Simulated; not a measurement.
NaMgF3:

```
Mg Na F
1.0
     3.95084    0.00000    0.00000
     0.00000    3.95084    0.00000
     0.00000    0.00000    3.95084
Mg Na F
1 1 3
Direct
  0.50000 0.50000 0.50000
  0.00000 0.00000 0.00000
  0.00000 0.50000 0.50000
  0.50000 0.00000 0.50000
  0.50000 0.50000 0.00000
```

The cell comes from a database or a generator and needn't be the stable form of this composition.

Base run:

- Program: an electronic-structure code
- Functional: r2SCAN
- Potentials or basis: all-electron LAPW, scalar-relativistic
- Cutoff: 341 eV
- Density cutoff: 1364 eV
- Basis error allowed: 0.002 eV/atom
- k mesh: 7 × 7 × 7
- Occupations: fermi-dirac, width 0.05 eV
- Spin: no spin polarisation

Its results: band gap on the k mesh 6.86 eV, indirect (least direct gap 7.26 eV); pressure -3.6 GPa.

Problem. The run is repeated on the same cell with these changes: functional from r2SCAN to PBEsol. What comes out?

Solution. Band gap on the k mesh 5.87 eV, indirect (least direct gap 6.28 eV); pressure -2.3 GPa.

r2SCAN gives the wider gap, since meta-GGAs in the generalised Kohn-Sham scheme recover part of the derivative discontinuity.

A k mesh can miss the band edges.

Not every run made on this cell is shown here.

Wall times with 5 atoms in the input: PBEsol band structure, 11 s; r2SCAN band structure, 15 s. They ran on 4 threads of Intel Xeon at 2.5 GHz (Skylake/Cascade Lake). This isn't a like-for-like benchmark. The hosts were shared with other jobs. The program was a development build.
